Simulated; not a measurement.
# GaF₃: reading a single point

```xyz
8
Lattice="4.9924 0.0000 0.0000 -2.4962 4.3236 0.0000 -2.4962 1.4412 4.3131" Properties=species:S:1:pos:R:3 pbc="T T T"
Ga    0.0000    0.0000    0.0000
Ga    0.0000    2.8824    2.1565
F    -1.5167    3.1380    1.0778
F     0.5369    1.4410    1.0778
F     0.9798    4.0680    1.0778
F     1.5167    2.6267    3.2353
F    -0.5369    4.3237    3.2353
F    -0.9798    1.6967    3.2353
```

Level: r2SCAN, no spin polarisation; 500 eV; 6×6×6 Γ-centred mesh; methfessel-paxton occupations (width 0.0565 eV); the program, fixed geometry.

Forces: The largest is on F7 (and as large on other atoms): 0.12 eV/Å, components (-0.12, 0.00, 0.00). It makes 107° with the line to a nearest neighbour, Ga1 at 1.88 Å.
Contacts: Ga–F at 1.88 Å: least valence density 0.63 e/Å³ and ELF 0.18 there. These are pseudo-fields; inside the PAW spheres they differ from the all-electron ones.
Electronic structure: The gap is 6.35 eV, direct at the points sampled.
Band edges: Within 0.7 eV of the edges, the states project mainly on F p (99 %) below the gap and on Ga s (65 %) and F s (18 %) above it.
Stress: The pressure is 2.2 GPa (compression positive), so with the atoms held at these fractions the cell would first expand.

Origin: a database entry at a rescaled volume.

Timing: the run behind this (8 atoms in its input) took 57 s of wall time on one thread (processor not recorded). The program was a development build.
